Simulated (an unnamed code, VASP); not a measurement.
# WS2 in two plane-wave programs

One calculation is typed for both programs; each brings its own data sets. How far apart do they land? The cell is taken from a series of runs on this material, whose earlier steps may have relaxed, scaled, displaced or heated it; both programs get it as it stands. Other levels of theory on this material are compared in a session of their own.

Program: the unnamed code. Level of theory: plane waves, with VASP 6.6.1 beside it; r2SCAN. Results are calculated unless marked as measured.

## (1) Set-up

The cell holds 3 atoms: 1 W and 2 S. Cell: a = 3.187 Å, b = 3.187 Å, c = 18.140 Å, α = 90.0°, β = 90.0°, γ = 120.0°. Vacuum lies along c.

## (2) VASP: single point, r2SCAN

A single point takes one fixed geometry, so differences don't come from the geometry; what else differs is listed under the comparison.

Lines of VASP's logs that name or quote its potential files are left out.

INCAR reads:

```
SYSTEM = WS2
PREC = Accurate
ENCUT = 580
EDIFF = 1E-06
NELM = 120
ISMEAR = 0
SIGMA = 0.01
LREAL = .FALSE.
ALGO = Normal
METAGGA = R2SCAN
LASPH = .TRUE.
NBANDS = 15
LORBIT = 11
LWAVE = .FALSE.
LCHARG = .FALSE.
ISIF = 2
GGA_COMPAT = .FALSE.
EFERMI = MIDGAP
LMIXTAU = .TRUE.
KPAR = 2
```

POSCAR reads:

```
WS2
1.0
    3.1873655038      0.0000000000      0.0000000000
   -1.5936827519      2.7603394975      0.0000000000
    0.0000000000      0.0000000000     18.1400000000
W S
1 2
Direct
    0.0000000000      0.0000000000      0.5000000000
    0.6666666667      0.3333333333      0.4133847770
    0.6666666667      0.3333333333      0.5866152230
```

KPOINTS reads:

```
Automatic mesh
0
Gamma
10 10 1
0 0 0
```

Potentials, in the order of the species: W and S (PBE family, release 64).

Started as:

```bash
$ mpirun -np 2 vasp_std
```

Numbers of over 12 decimals in the logs are rounded to 6 here.

Log:

```text
[banner, memory and clock lines left out]
running    2 mpi-ranks, on    1 nodes
 distrk:  each k-point on    1 cores,    2 groups
 distr:  one band on    1 cores,    1 groups

 POSCAR found type information on POSCAR W S
 POSCAR found :  2 types and       3 ions
|                                                                             |
|               ----> ADVICE to this user running VASP <----                  |
|                                                                             |
|     You enforced a specific xc type in the INCAR file but a different       |
|     [... a line on the potential file left out ...]
|     I HOPE YOU KNOW WHAT YOU ARE DOING!                                     |
|                                                                             |

 LDA part: xc-table for (None), standard interpolation
 POSCAR, INCAR and KPOINTS ok, starting setup
 FFT: planning ... GRIDC
 FFT: planning ... GRID_SOFT
 FFT: planning ... GRID
 WAVECAR not read
 entering main loop
       N       E                     dE             d eps       ncg     rms          rms(c)
DAV:   1     0.879858454811E+02    0.87986E+02   -0.69365E+03   420   0.100E+03
DAV:   2    -0.594142467820E+02   -0.14740E+03   -0.13968E+03   725   0.198E+02
DAV:   3    -0.733436434762E+02   -0.13929E+02   -0.13809E+02   602   0.680E+01
DAV:   4    -0.735890959796E+02   -0.24545E+00   -0.24522E+00   541   0.110E+01
DAV:   5    -0.735954137059E+02   -0.63177E-02   -0.63171E-02   617   0.169E+00    0.251E+01
DAV:   6    -0.731124531234E+02    0.48296E+00   -0.37698E+00   598   0.144E+01    0.131E+01
DAV:   7    -0.712530821225E+02    0.18594E+01   -0.15469E+00   553   0.107E+01    0.657E+00
DAV:   8    -0.712744997109E+02   -0.21418E-01   -0.25236E-01   525   0.467E+00    0.449E-01
DAV:   9    -0.710240120884E+02    0.25049E+00   -0.56287E-02   588   0.189E+00    0.524E-01
DAV:  10    -0.707705361893E+02    0.25348E+00   -0.18003E-02   553   0.140E+00    0.284E-01
DAV:  11    -0.703385399222E+02    0.43200E+00   -0.33515E-02   511   0.154E+00    0.203E-01
DAV:  12    -0.703115543196E+02    0.26986E-01   -0.39222E-03   546   0.644E-01    0.152E-01
DAV:  13    -0.701574398945E+02    0.15411E+00   -0.20092E-02   511   0.146E+00    0.164E-01
DAV:  14    -0.701530723305E+02    0.43676E-02   -0.33333E-02   497   0.188E+00    0.103E-01
[...]
DAV:  34    -0.701304073314E+02    0.10431E-03   -0.34578E-04   427   0.187E-01    0.848E-03
DAV:  35    -0.701303963667E+02    0.10965E-04   -0.95113E-06   574   0.391E-02    0.772E-03
DAV:  36    -0.701302880680E+02    0.10830E-03   -0.13921E-05   455   0.482E-02    0.764E-03
DAV:  37    -0.701302579221E+02    0.30146E-04   -0.26091E-04   420   0.197E-01    0.505E-03
DAV:  38    -0.701305307224E+02   -0.27280E-03   -0.36954E-04   427   0.168E-01    0.391E-03
DAV:  39    -0.701305320770E+02   -0.13547E-05   -0.25177E-06   558   0.151E-02    0.513E-03
DAV:  40    -0.701305436986E+02   -0.11622E-04   -0.16221E-06   384   0.107E-02    0.484E-03
DAV:  41    -0.701305438766E+02   -0.17800E-06   -0.71980E-06   455   0.250E-02
   1 F= -.70130544E+02 E0= -.70130544E+02  d E =0.000000E+00
```

Hardware: 2 MPI ranks of Intel Xeon at 2.80GHz (Skylake/Cascade Lake), shared host.

Parts of OUTCAR (step 2):

```text
ion  position               nearest neighbor table
   1  0.000  0.000  0.500-   2 2.42   3 2.42   2 2.42   3 2.42   2 2.42   3 2.42
   2  0.667  0.333  0.413-   1 2.42   1 2.42   1 2.42
   3  0.667  0.333  0.587-   1 2.42   1 2.42   1 2.42

  LATTYP: Found a hexagonal cell.
 ALAT       =     3.1873655038
 C/A-ratio  =     5.6912205326

 Subroutine GETGRP returns: Found 12 space group operations
 (whereof 12 operations were pure point group operations)

The static configuration has the point symmetry D_3h.

 Found     14 irreducible k-points:

   k-points           NKPTS =     14   k-points in BZ     NKDIM =     14   number of bands    NBANDS=     15

   dimension x,y,z NGX =    28 NGY =   28 NGZ =  144
   dimension x,y,z NGXF=    56 NGYF=   56 NGZF=  288

   ENCUT  =  580.0 eV  42.63 Ry    6.53 a.u.   6.26  6.26 35.62*2*pi/ulx,y,z

   NELECT =      18.0000    total number of electrons

 k-points in reciprocal lattice and weights: Automatic mesh
   0.00000000  0.00000000  0.00000000       0.010
   0.10000000  0.00000000  0.00000000       0.060
   0.20000000  0.00000000  0.00000000       0.060
   0.30000000  0.00000000  0.00000000       0.060
   0.40000000  0.00000000  0.00000000       0.060
   0.50000000  0.00000000  0.00000000       0.030
   0.10000000  0.10000000  0.00000000       0.060
   0.20000000  0.10000000  0.00000000       0.120
   0.30000000  0.10000000  0.00000000       0.120
[...]
0.40000000  0.20000000  0.00000000       0.060
   0.30000000  0.30000000  0.00000000       0.060

 average (electrostatic) potential at core
       1 -53.4268       2 -96.4255       3 -96.4255

 E-fermi :  -1.0354

 k-point     1 :       0.0000    0.0000    0.0000
  band No.  band energies     occupation
    ...
      5      -5.0514      2.00000
      6      -4.2848      2.00000
      7      -3.7943      2.00000
      8      -3.7943      2.00000
      9      -2.1104      2.00000
     10       0.9809      0.00000
     11       0.9809      0.00000
     12       1.1052      0.00000
     13       1.1052      0.00000
     14       3.5277      0.00000
    ...

 k-point     2 :       0.1000    0.0000    0.0000
  band No.  band energies     occupation
    ...
      5      -4.8891      2.00000
      6      -4.8290      2.00000
      7      -4.0497      2.00000
      8      -3.5502      2.00000
      9      -2.2091      2.00000
     10       0.7552      0.00000
     11       0.8820      0.00000
     12       0.9594      0.00000
     13       1.2788      0.00000
     14       3.8645      0.00000
    ...

 k-point     3 :       0.2000    0.0000    0.0000
  band No.  band energies     occupation
    ...
      5      -5.6509      2.00000
      6      -4.5995      2.00000
      7      -4.4602      2.00000
      8      -3.6493      2.00000
      9      -2.6388      2.00000
     10       0.3843      0.00000
     11       0.6851      0.00000
     12       1.0557      0.00000
     13       1.8988      0.00000
     14       4.4702      0.00000
    ...

  Total       -0.7805598     -0.7805598     -1.1273782      0.0000000      0.0000000     -0.0000000
  in kB       -7.8358321     -7.8358321    -11.3174492      0.0000000      0.0000000     -0.0000000
  external PRESSURE =      -8.9963711 kB  Pullay stress =       0.0000000 kB

  energy-cutoff  :      580.00
  volume of cell :      159.60
      direct lattice vectors                 reciprocal lattice vectors
     3.187365504  0.000000000  0.000000000     0.313738728  0.181137139  0.000000000
    -1.593682752  2.760339497  0.000000000     0.000000000  0.362274279  0.000000000
     0.000000000  0.000000000 18.140000000     0.000000000  0.000000000  0.055126792

 POSITION                                       TOTAL-FORCE (eV/Angst)
 -----------------------------------------------------------------------------------
      0.00000      0.00000      9.07000         0.000000      0.000000      0.000000
      1.59368      0.92011      7.49880         0.000000     -0.000000      0.354584
      1.59368      0.92011     10.64120        -0.000000      0.000000     -0.354584
 -----------------------------------------------------------------------------------
    total drift:                               -0.000001      0.000000      0.000000

  FREE ENERGIE OF THE ION-ELECTRON SYSTEM (eV)
  ---------------------------------------------------
  free  energy   TOTEN  =       -70.1305438766 eV

  energy  without entropy=      -70.1305438766  energy(sigma->0) =      -70.13054388

 total charge
# of ion       s       p       d       tot
------------------------------------------
    1        0.535   0.701   4.213   5.450
    2        1.350   2.378   0.000   3.728
    3        1.350   2.378   0.000   3.728
--------------------------------------------------
tot          3.235   5.458   4.213  12.907

[... 3 further parts left out ...]
```

## (3) the unnamed code: single point, r2SCAN

The unnamed code runs on its default PAW (the set named soft_2) files.

The same cell, functional and mesh now go to the unnamed code, which takes its cutoff from its data sets.

input.yaml reads:

```yaml
crystal:
  lattice:
    - [3.1873655038, 0.0, 0.0]
    - [-1.5936827519, 2.7603394975, 0.0]
    - [0.0, 0.0, 18.14]
  atoms:
    - { symbol: W, position: [0.0, 0.0, 0.5] }
    - { symbol: S, position: [0.6666666667, 0.3333333333, 0.413384777] }
    - { symbol: S, position: [0.6666666667, 0.3333333333, 0.586615223] }
kpoints:
  mp_grid: { grid: [10, 10, 1] }
scf:
  occupations: { method: fixed }
hamiltonian:
  xc: r2scan
  pseudopotentials: { kind: paw }
output:
  optics:
    e_range: [0, 20]
    de: 0.05
    sigma: 0.05
    nscf_kmesh: { grid: [18, 18, 1] }
    bands: { spectra_wanted_up_to: 20 }
```

Started as:

```bash
$ dft run input.yaml --threads 4 --pin off --max-ram 8192MiB --backend cpu --events-out ev --progress --plain --runs-dir out
```

Log:

```text
Engine: dft, aarch64-unknown-linux-gnu
Pseudopotentials: kind: paw
Pseudopotential: W, paw, valence charge 14, recommended cutoff 500 eV (meta_gga), W.paw
Pseudopotential: S, paw, valence charge 6, recommended cutoff 500 eV (meta_gga), S.paw
Functional definition: r2SCAN
  parameter k0 = 0.174
  parameter k1 = 0.065
  parameter a1 = 4.9479
  exchange = r2scan_x(k0 = k0, k1 = k1, a1 = a1)
  correlation = r2scan_c
Crystal: 3 atoms, lattice volume = 159.600 Å³
Basis set: ecut = 500 eV, 4057 PW (Γ), exchange–correlation on 96×96×540 points (64 copies of the dense FFT grid, shifted against one another)
Bands: 17, of which v1, the nominal top of the filled ones, is band 13 counted from 1 (12 counted from 0)
Symmetry: 12 space group operations
Space group: P-6m2 (ITA 187), of the structure as read, at distance tolerance 5.4e-5 Å
k-points: 14 of 100 (time reversal used)
Non-local potential: W, projectors of the file, l = 0: 3, l = 1: 2, l = 2: 2, l = 3: 1
Non-local potential: S, projectors of the file, l = 0: 2, l = 1: 2, l = 2: 2
PAW form: soft (Blöchl's): semilocal exchange-correlation on the pseudo side does not see the compensation charge
PAW frozen core: W, regenerated for the run's functional (the file was generated under x = pbe(κ = 0.804, μ = 0.219515), c = pbe(β = 0.066725))
PAW frozen core: S, regenerated for the run's functional (the file was generated under x = pbe(κ = 0.804, μ = 0.219515), c = pbe(β = 0.066725))
PAW one-centre angular grid: W, 590 points (default); XC on 160 Gauss nodes
PAW one-centre angular grid: S, 302 points (default); XC on 160 Gauss nodes
Initial density: superposition of atomic densities (neutral atoms: chi_scale 0, normalization atom), corrected by the library's trained network
Initial wavefunctions: pseudopotential atomic-orbital guess
Functional: x = r2scan, c = r2scan; τ floored in thin density (d = 2e-4 eV/Å³)
SCF iter   1: F=—  HF=-12211.537826 eV  |F-HF|=—  |Δ(HF+E_count)|=         —  Δρ=4.73e-3  dr2=3.37e-2  dr2_τ=8.16e-2  ethr=1.77e-3  ⟨swp⟩=6.1  Hψ=1305  notcnv=0  defer=18
preconditioner: auto → none  [insulator: Δε(μ)=2.122 eV  Ē_g=9.115 eV  n_scr=10 (ndim 8)  ℏωp=12.5 eV  f_vac=0.631  ε∞_Penn≈2.9]
SCF iter   2: F=—  HF=-12211.619843 eV  |F-HF|=—  |Δ(HF+E_count)|=   8.20e-2  Δρ=4.68e-3  dr2=1.00e-1  dr2_τ=5.88e-3  ethr=1.30e-4  ⟨swp⟩=4.1  Hψ=700  notcnv=0  defer=28
SCF iter   3: F=—  HF=-12211.605653 eV  |F-HF|=—  |Δ(HF+E_count)|=   1.42e-2  Δρ=2.00e-3  dr2=3.13e-3  dr2_τ=3.18e-4  ethr=1.30e-4  ⟨swp⟩=3.0  Hψ=393  notcnv=0  defer=27
SCF iter   4: F=—  HF=-12211.609137 eV  |F-HF|=—  |Δ(HF+E_count)|=   3.48e-3  Δρ=4.89e-4  dr2=4.15e-4  dr2_τ=6.29e-5  ethr=1.20e-5  ⟨swp⟩=3.2  Hψ=463  notcnv=0  defer=28
SCF iter   5: F=—  HF=-12211.609217 eV  |F-HF|=—  |Δ(HF+E_count)|=   8.01e-5  Δρ=1.27e-4  dr2=5.27e-5  dr2_τ=1.76e-6  ethr=1.60e-6  ⟨swp⟩=3.0  Hψ=542  notcnv=0  defer=28
SCF iter   6: F=—  HF=-12211.609229 eV  |F-HF|=—  |Δ(HF+E_count)|=   1.23e-5  Δρ=2.35e-5  dr2=3.88e-7  dr2_τ=4.03e-8  ethr=2.03e-7  ⟨swp⟩=2.4  Hψ=343  notcnv=0  defer=27
SCF iter   7: F=—  HF=-12211.609278 eV  |F-HF|=—  |Δ(HF+E_count)|=   4.93e-5  Δρ=4.83e-6  dr2=3.97e-8  dr2_τ=4.61e-9  ethr=1.49e-9  ⟨swp⟩=3.4  Hψ=529  notcnv=0  defer=22
SCF iter   8: F=—  HF=-12211.609278 eV  |F-HF|=—  |Δ(HF+E_count)|=   3.65e-8  Δρ=8.22e-7  dr2=9.42e-10  dr2_τ=2.43e-10  ethr=1.53e-10  ⟨swp⟩=2.5  Hψ=428  notcnv=0  defer=22
SCF iter   9: F=—  HF=-12211.609278 eV  |F-HF|=—  |Δ(HF+E_count)|=  3.27e-10  Δρ=1.76e-7  dr2=3.23e-11  dr2_τ=4.19e-12  ethr=3.62e-12  ⟨swp⟩=2.6  Hψ=453  notcnv=0  defer=22
SCF iter  10: F=-12211.609278 eV  HF=-12211.609278 eV  |F-HF|=1.64e-11  |Δ(HF+E_count)|=  2.91e-11  Δρ=3.34e-8  dr2=1.61e-12  dr2_τ=5.84e-13  ethr=1.00e-12  ⟨swp⟩=7.7  Hψ=1161  notcnv=0
SCF 1 converged in 10 iterations: F = -12211.609278 eV  dr2 = 1.61e-12
  greatest PAW one-centre occupation: 0.999 electrons in one spin orbital (limit 2), on the W atom at site 0 (counted from 0), in its partial waves of l = 0
NSCF: frozen V_eff on 37 k-points
NSCF: frozen V_eff on 1 k-points
[...]
output.optics: what the bands over the 66 summed would add to eps1, eps2 and the energy-loss function is held between a lower and an upper bound (7 Lanczos steps). eps1, eps2 and their loss function (loss_summed_bands) are given on every row as the summed bands alone make them. Along an axis, on a row where the two bounds hold the loss function to about 1 % of the greater of itself and 0.5 % of |1/eps|, its cell (loss_completed) is given, with the completed eps1 and eps2 that it is formed of (a cell that is left empty reads nan in the table and null in the record). The two bounds hold it so along every axis on all 401 rows up to 20.000 eV. [rest of the remark cut]
SCF converged after 10 iterations
Free energy (F): -12211.609278 eV
Harris-Foulkes:  -12211.609278 eV  (|F-HF|=1.64e-11)
Internal energy: -12211.609278 eV  (E = F + TS)
E sigma→0 (E₀):  -12211.609278 eV
Fermi energy:    -0.317711 eV
--- Per-component energies (eV) ---
  E_band       = -497.714531
  E_kinetic    = 665.202123
  E_local      = -13643.704244  (includes V_loc(G=0)·N_el)
  E_nonlocal   = 57.647206
  E_hartree    = 6496.751331
  E_xc         = -432.695439
  E_vxc        = -449.340112  (∫ρ·V_xc dr)
  E_paw        = -9812.108674  (= ΣΔE_a)
  E_vpaw       = -143.499075  (= ΣTr[D̂ρ^β])
  E_aug_tail   = -0.000047  (compensation charges beyond the density's cutoff)
  E_vtau       = 22.476868  (kinetic-family band-sum trace: ∫τ·v_τ [+ j·A + Jᵃ·Aᵃ] dr)
  E_ewald      = 4458.105947
  E_core_change = -0.807482  (= ΣΔE_core)
  E_smearing   = -0.000000  (= −TS)
  E_closure    = 0.000000  (closes the sum)
  Σ components = -12211.609278   (vs F -12211.609278, Δ=0.00e0)
--- Band table (eV; the first three rows and the last of 14) ---
  k-point 0: bands = [... 9 lower, -2.5218, -2.0225, -2.0225, -0.3177, 2.7663, 2.7663, 2.8886, 2.8886]
  k-point 1: bands = [... 9 lower, -3.0641, -2.2784, -1.7818, -0.4165, 2.5380, 2.6721, 2.7435, 3.0689]
  k-point 2: bands = [... 9 lower, -2.8289, -2.6967, -1.8781, -0.8494, 2.1679, 2.4741, 2.8505, 3.6998]
  k-point 13: bands = [... 9 lower, -4.2849, -3.7660, -2.7073, -0.4591, 1.8231, 3.3027, 3.7715, 5.4177]
```

It took 57 s on 4 threads of Arm Neoverse V2, shared host; peak memory 1.3 GiB.

## (4) Differences

Known differences besides the potentials themselves: VASP keeps PBE cores, the unnamed code makes them for the functional; fixed occupations in the unnamed code, narrow Gaussian smearing in VASP; the data sets hold 26 valence electrons in the unnamed code (on its default PAW (the set named soft_2) files) and 18 in VASP; the cutoff is 500 eV in the unnamed code and 580 eV in VASP. Total energies have different zeros and are not compared.

The two programs side by side:

```tsv
quantity	unnamed code	VASP	difference
gap on the k mesh (eV)	2.141	2.150	-0.009
```

A gap on the mesh is an upper bound, since the band edges may lie between its points; neither run holds spin-orbit coupling, which can move the band edges of a compound of W. Where the cell holds vacuum, a pressure given here is an average over it and none of the material.

## (5) Results

```
difference in gap on the k mesh (single point, r2SCAN) : -0.0092 eV
```

**Reading.** The difference in gap on the k mesh is -0.0092 eV (single point, r2SCAN), within the 0.08 eV picked in this series as the mark of a large difference. The data sets hold unlike numbers of valence electrons (26 in the unnamed code and 18 in VASP), so part of the differences may come from the potentials. 4 further pairs of this series are not shown here. How closely two codes agree says nothing of how well the functional describes the real material.

[Lines on the potential files, build, host, timing and source positions are cut from VASP's logs without a mark.]

[Logs are printed without paths, hosts, clocks, repeated set-up lines and the standing remarks that a program may print on its own settings, such as how far it seeks lower states.]

[Hosts, paths, dates, database ids (printed as entryN), source tags and the programs' standing remarks are cut or masked in the printed files.]

[VASP runs that did not converge can be left out without a line of their own.]
